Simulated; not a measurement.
Molecular dynamics on a 2×2×2 supercell (16 atoms) of CsH (Fm-3m), relaxed with r2SCAN. Forces come from PBE: Langevin thermostat and barostat (NPT), 100 K, steps of 1 fs. Spin polarisation is off, nuclei are classical, and the run is far too short for thermal averages.

```yaml
crystal:
  lattice:
    - [0.0, 6.3784023395, 6.3784023395]
    - [6.3784023395, 0.0, 6.3784023395]
    - [6.3784023395, 6.3784023395, 0.0]
  atoms:
    - { symbol: Cs, position: [0.0, 0.0, 0.0] }
    - { symbol: H, position: [0.25, 0.25, 0.25] }
    - { symbol: Cs, position: [0.0, 0.0, 0.5] }
    - { symbol: H, position: [0.25, 0.25, 0.75] }
    - { symbol: Cs, position: [0.0, 0.5, 0.0] }
    - { symbol: H, position: [0.25, 0.75, 0.25] }
    - { symbol: Cs, position: [0.0, 0.5, 0.5] }
    - { symbol: H, position: [0.25, 0.75, 0.75] }
    - { symbol: Cs, position: [0.5, 0.0, 0.0] }
    - { symbol: H, position: [0.75, 0.25, 0.25] }
    - { symbol: Cs, position: [0.5, 0.0, 0.5] }
    - { symbol: H, position: [0.75, 0.25, 0.75] }
    - { symbol: Cs, position: [0.5, 0.5, 0.0] }
    - { symbol: H, position: [0.75, 0.75, 0.25] }
    - { symbol: Cs, position: [0.5, 0.5, 0.5] }
    - { symbol: H, position: [0.75, 0.75, 0.75] }
kpoints:
  mp_grid: { grid: [2, 2, 2] }
hamiltonian:
  xc: pbe
scf:
  occupations: { method: fermi_dirac, width: 0.02 }
md:
  ensemble: npt_langevin
  temperature: 100
  timestep: 1.0
  n_steps: 40
  initial_velocities: maxwell_boltzmann
  seed: 4273
```

Run as `dft run input.yaml --threads 4 --pin off --max-ram 3686MiB --backend cpu --events-out ev --progress --plain --runs-dir out`.

Task: What wall time did it need on 4 threads of Arm Neoverse N1 (shared host), and what peak of host memory did it reach?

Result: About 3.3 min, with a peak of 1.3 GiB.

```csv
step,t (fs),T (K),free energy F from step 0 (meV/atom),kinetic energy (meV/atom),pressure (GPa),volume (Å³/atom),largest force (eV/Å)
0,0,94,0.0,12.1,0.30,32.44,0.00
1,1,96,0.1,12.4,0.30,32.44,0.03
2,2,92,0.3,11.8,0.30,32.44,0.05
3,3,90,0.6,11.6,0.30,32.45,0.08
4,4,85,1.0,10.9,0.30,32.45,0.10
5,5,79,1.5,10.2,0.30,32.47,0.13
6,6,72,2.0,9.3,0.29,32.49,0.15
7,7,71,2.6,9.2,0.29,32.51,0.17
8,8,69,3.1,8.9,0.29,32.54,0.18
9,9,67,3.6,8.6,0.29,32.56,0.19
10,10,60,4.1,7.8,0.28,32.58,0.20
11,11,59,4.6,7.6,0.28,32.61,0.21
12,12,54,5.0,7.0,0.27,32.65,0.22
13,13,51,5.3,6.6,0.26,32.69,0.22
14,14,50,5.6,6.5,0.25,32.72,0.22
15,15,51,5.8,6.5,0.25,32.76,0.23
16,16,53,5.9,6.9,0.24,32.80,0.23
17,17,56,5.9,7.3,0.23,32.83,0.23
18,18,54,5.9,7.0,0.22,32.88,0.23
19,19,54,5.8,7.0,0.21,32.92,0.23
20,20,54,5.7,7.0,0.19,32.96,0.23
21,21,53,5.5,6.9,0.18,33.00,0.23
22,22,57,5.4,7.4,0.17,33.04,0.22
23,23,62,5.2,8.0,0.15,33.09,0.21
24,24,65,5.0,8.4,0.14,33.15,0.20
25,25,70,4.8,9.1,0.12,33.20,0.19
26,26,73,4.6,9.4,0.11,33.24,0.18
27,27,78,4.3,10.1,0.10,33.29,0.17
28,28,82,4.0,10.7,0.08,33.33,0.17
29,29,88,3.8,11.4,0.07,33.37,0.16
30,30,93,3.5,12.0,0.06,33.41,0.16
31,31,93,3.2,12.0,0.05,33.46,0.15
32,32,98,3.1,12.7,0.04,33.50,0.15
33,33,101,3.0,13.1,0.03,33.53,0.14
34,34,102,2.9,13.2,0.02,33.57,0.15
35,35,101,2.9,13.0,0.01,33.60,0.16
36,36,101,2.9,13.0,0.00,33.63,0.16
37,37,104,3.0,13.5,0.00,33.65,0.16
38,38,97,3.1,12.6,-0.01,33.68,0.16
39,39,97,3.2,12.5,-0.01,33.70,0.16
40,40,97,3.4,12.5,-0.02,33.72,0.16
```

The temperature starts at 94 K, is lowest at step 14 (50 K, 14 fs) and ends at 97 K. The atoms start on their lattice sites with kinetic energy alone, so much of it first passes into potential energy.

Positions (Å) and forces (eV/Å) at step 40:
```
cell (Å): 0.000 6.462 6.462; 6.462 0.000 6.462; 6.462 6.462 0.000
Cs  -0.019   0.025   0.044    -0.002   0.013   0.008
H    3.296   3.277   3.318    -0.057  -0.013  -0.057
Cs   3.266   3.237  -0.018    -0.038   0.002   0.017
H    6.348   6.635   3.250     0.037  -0.110   0.039
Cs   3.229  -0.057   3.242    -0.047   0.050   0.059
H    6.315   3.265   6.518     0.111   0.032  -0.037
Cs   6.409   3.241   3.249     0.036   0.000   0.003
H    9.631   6.466   6.495    -0.011  -0.008   0.018
Cs   0.039   3.251   3.204    -0.031   0.023   0.056
H    3.225   6.554   6.635    -0.003  -0.047  -0.103
Cs   3.213   6.440   3.216    -0.031   0.059   0.043
H    6.417   9.773   6.445     0.014  -0.046   0.035
Cs   3.261   3.236   6.468    -0.090  -0.009   0.028
H    6.303   6.532   9.876     0.099  -0.018  -0.119
Cs   6.419   6.475   6.464     0.008   0.042   0.011
H    9.649   9.636   9.724     0.003   0.032  -0.001
```
